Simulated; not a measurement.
# YbMg2Bi2: relaxation of cell and atoms with PBEsol

YbMg2Bi2:

```
Bi Yb Mg
1.0
     4.72580    0.00000    0.00000
    -2.36290    4.09266    0.00000
     0.00000    0.00000    7.64530
Bi Yb Mg
2 1 2
Direct
  0.33333 0.66667 0.75881
  0.66667 0.33333 0.24119
  0.00000 0.00000 0.00000
  0.33333 0.66667 0.36920
  0.66667 0.33333 0.63080
```

- Program: an electronic-structure code
- Task: relaxation of cell and atoms
- Functional: PBEsol
- Potentials or basis: built-in PAW
- Cutoff: 420 eV (not typed: the program's choice for these potentials)
- k mesh: 7 × 7 × 4
- Occupations: fermi-dirac, width 0.05 eV
- Spin: collinear spin, ferromagnetic start
- Starting moments: [0.0, 0.0, 1.0, 0.0, 0.0] μB

The relaxed volume is 29.02 Å³/atom. The relaxed cell is a = 4.736 Å, b = 4.736 Å, c = 7.470 Å, α = 90.00°, β = 90.00°, γ = 120.00°, the space group after relaxing (to 0.05 Å) is P-3m1 (No. 164) and the energy gained by relaxing is 4.6 meV/atom. The ionic steps are 5 and the pressure after relaxing is 0.0 GPa. The band gap on the k mesh is none (metal or under the smearing width) and the net moment is 0.00 μB per cell. The absolute moment is 0.00 μB per cell.

Step by step:
```tsv
step	energy change (eV)	largest force (eV/Å)	volume (Å³)
1	0.0000	0.2240	147.87
2	-0.0199	0.1324	145.10
3	-0.0233	0.0147	145.27
4	-0.0235	0.0007	145.10
5	-0.0230	0.0007	145.10
```

Final structure:
```
CELL_PARAMETERS angstrom
4.73581 0.00000 0.00000
-2.36791 4.10134 0.00000
0.00000 0.00000 7.47043
ATOMIC_POSITIONS crystal
Bi 0.33333 0.66667 0.76649
Bi 0.66667 0.33333 0.23351
Yb 0.00000 0.00000 0.00000
Mg 0.33333 0.66667 0.36763
Mg 0.66667 0.33333 0.63237
```

Levels at points of the mesh, in eV from the Fermi level:
Spin up:
```csv
k point,band 35,band 36,band 37,band 38,band 39,band 40
"(0.00, 0.00, 0.00)",-0.15,-0.04,-0.04,0.07,0.43,1.72
"(0.00, 0.00, -0.50)",-0.28,-0.17,-0.17,0.37,1.18,1.66
```
Spin down:
| k point | band 33 | band 34 | band 35 | band 36 | band 37 | band 38 | band 39 | band 40 | band 41 | band 42 |
| --- | --- | --- | --- | --- | --- | --- | --- | --- | --- | --- |
| (0.00, 0.00, 0.00) | -0.31 | -0.29 | -0.15 | -0.04 | -0.04 | 0.07 | 0.43 | 1.72 | 1.89 | 1.89 |
| (0.00, 0.00, -0.50) | -0.31 | -0.29 | -0.28 | -0.17 | -0.17 | 0.37 | 1.18 | 1.66 | 1.66 | 3.39 |

It took 66 s on 2 threads of Intel(R) Xeon(R) Platinum 8375C CPU @ 2.90GHz (Ice Lake), on a shared host, peak memory 0.69 GiB.

Caveat: the plane-wave basis is chosen anew once the cell has moved, so the energies of steps on either side of that aren't comparable; spin-orbit coupling is left out, which moves the levels of the heavy elements; without U or exact exchange the f levels are misplaced, which can shift volumes; the PAW data sets come from PBE, with cores solved anew for the run's functional, which leaves a small shift of forces and pressure; the starting moments weren't kept. The state reached can hang on the start; a lower one may exist.
